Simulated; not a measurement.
# SnSeS on a mismatched substrate

The calculation used DFT PBE, scalar-relativistic, plane waves, PAW. Settings: 420 eV cutoff, 9×9×4 k-mesh, Gaussian smearing of 0.02 eV, no spin polarisation.

Reference structure (relaxed):

```yaml
crystal:
  lattice:
    - [3.78828, 0.00000, 0.00000]
    - [-1.89414, 3.28074, 0.00000]
    - [0.00000, 0.00000, 6.90964]
  atoms:
    - { symbol: Sn, position: [0.33333, 0.66667, 0.00725] }
    - { symbol: Se, position: [0.00000, 0.00000, 0.77409] }
    - { symbol: S, position: [0.66667, 0.33333, 0.21866] }
```

The a-b plane is strained alike in both directions, as on a substrate, while c and the atoms relax within the symmetry that the strain leaves. Stress is positive in compression; energies are free energies at the smearing used, per atom.

| strain (%) | c (Å) | σ in plane (GPa) | ΔE (meV/atom) |
| --- | --- | --- | --- |
| -3.0 | 7.1654 | 3.80 | 19.50 |
| -2.0 | 7.1120 | 2.42 | 8.35 |
| -1.0 | 7.0565 | 1.14 | 1.96 |
| +0.0 | 6.9096 | -0.01 | 0.00 |
| +1.0 | 6.9076 | -1.09 | 2.02 |
| +2.0 | 6.8274 | -2.09 | 7.78 |
| +3.0 | 6.7812 | -2.99 | 16.95 |

Question: Get the biaxial modulus twice, from the stresses and from the energies of the innermost pair.

Answer: From stress: M = −Δσ/Δε = (1.14 − (-1.09)) / 0.020 = 112 GPa. Two in-plane directions each store σε/2, so the energy density is Mε²: M = (mean ΔE)/(V ε²) = 1.99 meV / (28.625 Å³ × 0.010²) × 0.16022 GPa Å³/meV = 111 GPa. The two agree.

Question: How well does Mε², with M from the stresses, predict the outermost points?

Answer: 18.0 meV predicted against 19.5 computed at -3.0 %; 18.0 meV predicted against 17.0 computed at +3.0 %. Compression costs more than stretching, the usual sign of bonds that stiffen as they shorten.

Question: How does c respond, and up to what thickness can a film with 1 % or 2 % misfit stay coherent on a thick substrate?

Answer: c answers with ε_c = −1.07 ε. In an isotropic solid that ratio is 2ν/(1 − ν), so ν = r/(2 + r) = 0.35. A film of thickness h stores Mε²h per area, 11.2 mJ/m² per nm at 1 %. The Matthews–Blakeslee balance for pure edge misfit dislocations, h = b/(8πf(1 + ν)) × (ln(h/b) + 1), with b taken as the in-plane vector a = 3.79 Å, solved by iteration, gives 3.7 nm at f = 1 % and 1.2 nm at 2 %. This is an isotropic estimate in which the moduli cancel; the real Burgers vector, glide system, anisotropy and slow kinetics can shift it by a factor of a few, mostly upward.

Time and hardware: 14 of the runs behind this (inputs of 3 atoms) took 6.3 to 45 s of wall time each (median 17 s), on one thread (processor not recorded). Among them: PBE single point, 6.3 s; PBE cell relaxation (6 runs), 18 to 45 s each. Each time covers all that its run computed. The program was a development build.
